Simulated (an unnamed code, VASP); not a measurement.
**Two plane-wave programs on MnH2O2 (Pyrochroite)**

```
Mn O H
1.0
     3.25000    0.00000    0.00000
    -1.62500    2.81458    0.00000
     0.00000    0.00000    4.48000
Mn O H
1 2 2
Direct
  0.00000 0.00000 0.00000
  0.66667 0.33333 0.77400
  0.33333 0.66667 0.22600
  0.66667 0.33333 0.55400
  0.33333 0.66667 0.44600
```

Alike in both runs: task relaxation of cell and atoms; functional PBEsol; k mesh 9 × 9 × 6; occupations gaussian, width 0.1 eV; collinear spin, ferromagnetic start; Hubbard terms Mn d U = 7 eV.

```csv
,VASP,unnamed code
version,VASP 6.6.1,unnamed code
potentials or method,"VASP PAW PBE potentials, release 64 (Mn_pv, O, H)",unnamed-code PAW
plane-wave cutoff (eV),600,420
valence electrons in the cell,27,29
```

```csv
,VASP,unnamed code,unnamed code less VASP
"gap on the k mesh at the Fermi level, each at its own relaxed structure (eV)",2.04,1.96,-0.079
net moment per atom (μB),1.00,1.00,0.000
size of the moment on the site where the two differ most (μB),4.71,4.33,-0.384
relaxed volume (Å³/atom),8.79,8.98,+0.181
relaxed cell length with the largest relative difference (Å),3.331,3.361,+0.0295
energy change over the relaxation (meV/atom),-26,-37,-10.2
```

Site moments also hang on the region over which each program counts them. The programs project onto different local orbitals, so the same U acts differently. The two sets of potentials don't hold the same shells in valence.

Caveats: a cell with one magnetic atom can't hold antiferromagnetic order, which such compounds often take; the PAW data sets were made with another functional, which shifts forces and pressure a little (VASP); an odd mesh through Γ misses points on the zone boundary, where band edges often lie (VASP); the magnetic or orbital state may not be the lowest (unnamed code); odd divisions of the mesh miss points on the zone boundary, where band edges often lie, so the gap on the mesh can be too wide (unnamed code); the plane-wave basis is chosen anew once the cell has moved, so the energies of steps on either side of that aren't comparable (unnamed code); the pressure holds a Pulay correction of +0.7 GPa for the finite cutoff (unnamed code). Zero-point motion and thermal expansion aren't in these numbers. The state reached can hang on the start; a lower one may exist.

Time and hardware:

- unnamed code: 33 s of wall time on 2 threads of an Intel Xeon Platinum 8488C (Sapphire Rapids), started by `dft run input.yaml --threads 2 --pin off --max-ram 5632MiB --backend cpu --events-out ev --progress --plain --runs-dir out`.

Each time is that of a single run on a host shared with other jobs, which can slow it. The unnamed code's time covers its whole relaxation, of 12 steps. The unnamed code was a development build.
